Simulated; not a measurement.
# Calculated gradients around a point defect for GaN with arsenic replacing N

Defect: arsenic replacing N, neutral cell, 48 atoms; a supercell of GaN (wurtzite type, P6_3mc) built from a COD entry, with the ions relaxed around the defect (PBE).

```cif
data_structure
_symmetry_space_group_name_H-M 'P 1'
_symmetry_Int_Tables_number 1
_cell_length_a 6.3600
_cell_length_b 9.5400
_cell_length_c 10.3320
_cell_angle_alpha 90.000
_cell_angle_beta 90.000
_cell_angle_gamma 120.000
_cell_volume 542.90
loop_
_atom_site_label
_atom_site_type_symbol
_atom_site_fract_x
_atom_site_fract_y
_atom_site_fract_z
_atom_site_occupancy
Ga1 Ga 0.16683 0.22219 0.96456 1
Ga2 Ga 0.16672 0.22275 0.49585 1
Ga3 Ga 0.16739 0.55424 0.99982 1
Ga4 Ga 0.16257 0.55685 0.50262 1
Ga5 Ga 0.16869 0.89055 0.99889 1
Ga6 Ga 0.16498 0.88586 0.50303 1
Ga7 Ga 0.66457 0.21936 0.99888 1
Ga8 Ga 0.66950 0.22569 0.50319 1
Ga9 Ga 0.66527 0.55565 0.00066 1
Ga10 Ga 0.67410 0.55866 0.50192 1
Ga11 Ga 0.66640 0.88954 0.99964 1
Ga12 Ga 0.66206 0.88385 0.50238 1
Ga13 Ga 0.34913 0.09724 0.26081 1
Ga14 Ga 0.33566 0.10930 0.74237 1
Ga15 Ga 0.36084 0.47851 0.26133 1
Ga16 Ga 0.33700 0.44881 0.74192 1
Ga17 Ga 0.32447 0.77265 0.25009 1
Ga18 Ga 0.33207 0.77674 0.75260 1
Ga19 Ga 0.79348 0.09365 0.26049 1
Ga20 Ga 0.82757 0.10829 0.74247 1
Ga21 Ga 0.83022 0.44163 0.24871 1
Ga22 Ga 0.83332 0.44485 0.75357 1
Ga23 Ga 0.84280 0.78475 0.24952 1
Ga24 Ga 0.83379 0.77783 0.75265 1
As25 As 0.16904 0.22689 0.18229 1
N26 N 0.16651 0.22237 0.68623 1
N27 N 0.16208 0.55760 0.18775 1
N28 N 0.16288 0.55652 0.68901 1
N29 N 0.17058 0.88600 0.18712 1
N30 N 0.16457 0.88569 0.68913 1
N31 N 0.66552 0.22004 0.18757 1
N32 N 0.66988 0.22605 0.68817 1
N33 N 0.68085 0.56523 0.18892 1
N34 N 0.67281 0.55759 0.68868 1
N35 N 0.65359 0.87968 0.18851 1
N36 N 0.66284 0.88427 0.68875 1
N37 N 0.33641 0.10834 0.44664 1
N38 N 0.33784 0.10767 0.92827 1
N39 N 0.33889 0.45142 0.44704 1
N40 N 0.33950 0.45169 0.92837 1
N41 N 0.33130 0.77678 0.43832 1
N42 N 0.33223 0.77679 0.93955 1
N43 N 0.82496 0.10711 0.44646 1
N44 N 0.82337 0.10695 0.92863 1
N45 N 0.83288 0.44434 0.43706 1
N46 N 0.83202 0.44336 0.94145 1
N47 N 0.83558 0.77948 0.43789 1
N48 N 0.83440 0.77870 0.94021 1
```

Atom numbers follow the list; atoms alike are taken as one site, whose name carries the number of the first.

The defect sits at fractional position (0.1690, 0.2269, 0.1823).

Computed with an electronic-structure code: DFT, PBE, plane waves and PAW, scalar-relativistic, 420 eV cutoff, Γ-centred 4×3×2 k-points, Fermi–Dirac smearing 0.01 eV.

V_zz is the principal component of the electric field gradient with the largest magnitude, η = (V_xx − V_yy)/V_zz and C_Q = eQV_zz/h.

Moments used: Q(75As) = 311.0 mb; Q(69Ga) = 171.0 mb; Q(14N) = 20.44 mb.

The last gradient column comes from a run on the pure host: its own cell of 4 atoms at the same lattice, PBE, 12×12×7 k-points, ions relaxed with PBE. Small differences can come from the two k-meshes. Its pressure is 7 GPa.

**Question.** What gradients do the nuclei at and around the defect feel?

**Answer.** The run is not spin-polarised.

```json
{"site": "As", "atoms alike": "1", "distance (Å)": "0.00", "to the next image (Å)": "6.36", "V_zz (10²¹ V/m²)": "-3.12", "η": "0.65", "C_Q (MHz)": "-23.5", "V_zz (η) in the pure host": "N 0.024 (0.00)"}
{"site": "Ga13", "atoms alike": "1", "distance (Å)": "2.22", "to the next image (Å)": "4.79", "V_zz (10²¹ V/m²)": "-0.62", "η": "0.53", "C_Q (MHz)": "-2.56", "V_zz (η) in the pure host": "0.42 (0.00)"}
{"site": "Ga19", "atoms alike": "1", "distance (Å)": "2.22", "to the next image (Å)": "4.81", "V_zz (10²¹ V/m²)": "-0.86", "η": "0.31", "C_Q (MHz)": "-3.55", "V_zz (η) in the pure host": "0.42 (0.00)"}
{"site": "Ga15", "atoms alike": "1", "distance (Å)": "2.23", "to the next image (Å)": "6.43", "V_zz (10²¹ V/m²)": "1.57", "η": "0.70", "C_Q (MHz)": "6.48", "V_zz (η) in the pure host": "0.42 (0.00)"}
{"site": "Ga1", "atoms alike": "1", "distance (Å)": "2.25", "to the next image (Å)": "6.74", "V_zz (10²¹ V/m²)": "3.11", "η": "0.08", "C_Q (MHz)": "12.9", "V_zz (η) in the pure host": "0.42 (0.00)"}
{"site": "N31", "atoms alike": "1", "distance (Å)": "3.17", "to the next image (Å)": "3.19", "V_zz (10²¹ V/m²)": "-3.29", "η": "0.49", "C_Q (MHz)": "-1.62", "V_zz (η) in the pure host": "0.024 (0.00)"}
{"site": "N36", "atoms alike": "1", "distance (Å)": "6.04", "to the next image (Å)": "6.16", "V_zz (10²¹ V/m²)": "-0.30", "η": "0.34", "C_Q (MHz)": "-0.151", "V_zz (η) in the pure host": "0.024 (0.00)"}
{"site": "Ga18", "atoms alike": "1", "distance (Å)": "6.55", "to the next image (Å)": "6.61", "V_zz (10²¹ V/m²)": "-0.76", "η": "0.39", "C_Q (MHz)": "-3.13", "V_zz (η) in the pure host": "0.42 (0.00)"}
```

The nearest sites are listed, then the nearest (where missing) and the farthest of each element: 8 of 48 sites, with |V_zz| up to 2.50 on the others.

Against the pure host, among the host's own atoms, the gradient tensor moves most on N31 at 3.17 Å, by 3.27 along its most changed direction (V_zz from 0.024 to -3.29); on Ga18, the farthest listed (6.55 Å), it moves by 1.16. On Ga13, Ga19 and Ga15 the largest value lies along another axis than in the host, so the two V_zz can't be compared directly. On Ga18 the defect's part outweighs the host's, and V_zz turns sign along the same axis.

The impurity has 4 Ga at 2.22–2.25 Å; also 1 Ga at 3.24 Å.

The defect repeats with the cell of 48 atoms, so it feels its images. N31, N36 and Ga18 lie about as near to a second image as to the first, so V_zz and η there (zeros too) aren't those beside a lone defect. The shape of the repeated cell lowers the symmetry of the defect's site from 3m to 1, so η and the spread among like neighbours partly reflect the cell. The cell keeps the host's lattice, and with the defect in it the PBE pressure is 14 GPa.

Of two timed runs behind this (inputs of 4 to 48 atoms), the shorter needed 47 s of wall time and the longer 7.4 min, on 1 to 4 threads of Arm Neoverse N1 or Arm Neoverse V1. Launch command of the longer: `dft run input.yaml --threads 4 --pin off --max-ram 8192MiB --backend cpu --events-out ev --progress --plain --runs-dir out`. The machines were shared, so the times are rough. The program was a development build.
